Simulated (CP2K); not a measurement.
Wanted: the native input for a CP2K 2026.2 run.

```yaml
Task: band structure
Functional: LDA
Potentials_or_basis: POTENTIAL_UZH Pd GTH-PBE-q18, Ti GTH-PBE-q12; TZVP-MOLOPT-PBE-GTH basis
Density_cutoff: 10204 eV
k_mesh: 9 × 9 × 7
Occupations: fermi-dirac, width 0.05 eV
Spin: no spin polarisation
SCF_solver: diagonalisation with k points
Quickstep_method: GPW
EPS_DEFAULT: 1.0E-10
EPS_SCF: 1.0E-6
MAX_SCF: 100
SCF_GUESS: ATOMIC
k_points_reduced_by_the_point_group: yes
Mesh_centred_on_Gamma: yes
CHOLESKY: OFF
EPS_EIGVAL: 1.0E-7
MIXING_METHOD: BROYDEN_MIXING
MIXING_ALPHA: 0.4
NBUFFER: 8
NGRIDS: 4
Basis_sets: Pd TZVP-MOLOPT-PBE-GTH-q18, Ti TZVP-MOLOPT-PBE-GTH-q12
Potentials: Pd GTH-PBE-q18 of POTENTIAL_UZH, Ti GTH-PBE-q12 of POTENTIAL_UZH
ADDED_MOS: "[16]"
Points_a_segment_of_the_path_NPOINTS: 6
Bands_added_on_the_path: 2
REL_CUTOFF_Ry: 60 Ry
MIXING_BETA_1/bohr: 1.5 1/bohr
CUTOFF_of_the_grids: 750 Ry
```

Crystal: TiPd.

```
Pd Ti
1.0
     2.81471    0.00000    0.00000
     0.00000    2.81471    0.00000
     0.00000    0.00000    3.86576
Pd Ti
1 1
Direct
  0.50000 0.50000 0.50000
  0.00000 0.00000 0.00000
```

The cell comes from a database or a generator and needn't be the stable form of this composition.

One way to write it, as run:

tipd_bands.inp

```
&GLOBAL
  PROJECT tipd_bands
  RUN_TYPE ENERGY_FORCE
  PRINT_LEVEL LOW
&END GLOBAL
&FORCE_EVAL
  METHOD QS
  STRESS_TENSOR ANALYTICAL
  &DFT
    BASIS_SET_FILE_NAME BASIS_MOLOPT_UZH
    POTENTIAL_FILE_NAME POTENTIAL_UZH
    &MGRID
      CUTOFF 750
      REL_CUTOFF 60
      NGRIDS 4
    &END MGRID
    &QS
      METHOD GPW
      EPS_DEFAULT 1.0E-10
    &END QS
    &KPOINTS
      SCHEME MONKHORST-PACK 9 9 7
      GAMMA_CENTERED T
      SYMMETRY T
      SYMMETRY_BACKEND SPGLIB
    &END KPOINTS
    &SCF
      SCF_GUESS ATOMIC
      EPS_SCF 1.0E-6
      MAX_SCF 100
      ADDED_MOS 16
      CHOLESKY OFF
      EPS_EIGVAL 1.0E-7
      &DIAGONALIZATION ON
        ALGORITHM STANDARD
      &END DIAGONALIZATION
      &MIXING ON
        METHOD BROYDEN_MIXING
        ALPHA 0.4
        BETA 1.5
        NBUFFER 8
      &END MIXING
      &SMEAR ON
        METHOD FERMI_DIRAC
        ELECTRONIC_TEMPERATURE 580.23
      &END SMEAR
    &END SCF
    &XC
      &XC_FUNCTIONAL
        &LDA_X
        &END LDA_X
        &LDA_C_PW
        &END LDA_C_PW
      &END XC_FUNCTIONAL
    &END XC
    &PRINT
      &KPOINTS ON
      &END KPOINTS
      &MULLIKEN ON
      &END MULLIKEN
      &MO ON
        ENERGIES T
        OCCUPATION_NUMBERS T
        &EACH
          QS_SCF 0
        &END EACH
        ADD_LAST NUMERIC
      &END MO
      &BAND_STRUCTURE
        FILE_NAME bands.bs
        ADDED_MOS 2
        &KPOINT_SET
          UNITS B_VECTOR
          NPOINTS 6
          SPECIAL_POINT GAMMA 0.00000000 0.00000000 0.00000000
          SPECIAL_POINT X 0.00000000 0.50000000 0.00000000
          SPECIAL_POINT M 0.50000000 0.50000000 0.00000000
          SPECIAL_POINT GAMMA 0.00000000 0.00000000 0.00000000
          SPECIAL_POINT Z 0.00000000 0.00000000 0.50000000
          SPECIAL_POINT R 0.00000000 0.50000000 0.50000000
          SPECIAL_POINT A 0.50000000 0.50000000 0.50000000
          SPECIAL_POINT Z 0.00000000 0.00000000 0.50000000
        &END KPOINT_SET
        &KPOINT_SET
          UNITS B_VECTOR
          NPOINTS 6
          SPECIAL_POINT X 0.00000000 0.50000000 0.00000000
          SPECIAL_POINT R 0.00000000 0.50000000 0.50000000
        &END KPOINT_SET
        &KPOINT_SET
          UNITS B_VECTOR
          NPOINTS 6
          SPECIAL_POINT M 0.50000000 0.50000000 0.00000000
          SPECIAL_POINT A 0.50000000 0.50000000 0.50000000
        &END KPOINT_SET
      &END BAND_STRUCTURE
    &END PRINT
  &END DFT
  &SUBSYS
    &CELL
      ABC 2.8147090400 2.8147090400 3.8657642400
      ALPHA_BETA_GAMMA 90.0000000000 90.0000000000 90.0000000000
      PERIODIC XYZ
    &END CELL
    &COORD
      SCALED
      Pd  0.5000000000 0.5000000000 0.5000000000
      Ti  0.0000000000 0.0000000000 0.0000000000
    &END COORD
    &KIND Pd
      BASIS_SET TZVP-MOLOPT-PBE-GTH-q18
      POTENTIAL GTH-PBE-q18
    &END KIND
    &KIND Ti
      BASIS_SET TZVP-MOLOPT-PBE-GTH-q12
      POTENTIAL GTH-PBE-q12
    &END KIND
    &PRINT
      &ATOMIC_COORDINATES ON
      &END ATOMIC_COORDINATES
      &CELL ON
      &END CELL
    &END PRINT
  &END SUBSYS
  &PRINT
    &FORCES ON
    &END FORCES
    &STRESS_TENSOR ON
    &END STRESS_TENSOR
  &END PRINT
&END FORCE_EVAL
```

Potentials or basis: POTENTIAL_UZH Pd GTH-PBE-q18, Ti GTH-PBE-q12; TZVP-MOLOPT-PBE-GTH basis.

Run with:

```bash
$ OMP_NUM_THREADS=1 cp2k.psmp -i tipd_bands.inp -o tipd_bands.out
```

It gave:

```
Pressure               : -8.2 GPa
Band gap on the k mesh : none (metal or under the smearing width)
Mulliken charges       : Pd -0.27; Ti +0.27 e
```

Caveat: Mulliken charges move with the basis; the potentials were made for another functional, which shifts forces and pressure; the basis of atomic orbitals isn't converged, which shifts pressures, moduli and gaps.

Run time: 110 s on 1 thread of Arm Neoverse V2, with other jobs on the host, peak memory 0.41 GiB.
